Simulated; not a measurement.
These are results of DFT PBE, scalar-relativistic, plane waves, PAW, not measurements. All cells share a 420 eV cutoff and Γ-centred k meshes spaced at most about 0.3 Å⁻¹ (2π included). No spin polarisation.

Temperature and zero-point effects are left out.

Two forms of KCl were relaxed alike.

A.

```xyz
2
Lattice="0.0000 3.1892 3.1892 3.1892 0.0000 3.1892 3.1892 3.1892 0.0000" Properties=species:S:1:pos:R:3 pbc="T T T"
K     0.0000    0.0000    0.0000
Cl    3.1892    3.1892    3.1892
```

B.

```xyz
2
Lattice="0.0000 3.5349 3.5349 3.5349 0.0000 3.5349 3.5349 3.5349 0.0000" Properties=species:S:1:pos:R:3 pbc="T T T"
K     5.3024    5.3024    5.3024
Cl    3.5349    3.5349    3.5349
```

Question: Which would you expect to be lower, and how large is the difference?

Answer: A is lower, by 95 meV/atom. A has the rock salt type, space group Fm-3m (No. 225), 32.4 Å³/atom and a gap of 5.05 eV on its mesh; B has the zinc blende type, space group F-43m (No. 216), 44.2 Å³/atom and a gap of 4.73 eV. Counting Cl atoms around K (those within 1.25 times the shortest such distance or 1.15 times the sum of covalent radii), A has K 6 and B has K 4. The denser one is the lower, and pressure would at first widen the difference. Origin: A, reached from a cell as deposited in COD, among other starts; B, invented. Shaken at random and relaxed again, B came back. Checks on B: no imaginary mode on a 2×2×2 q mesh.

Kohn–Sham gaps at this level usually fall short of measured ones.
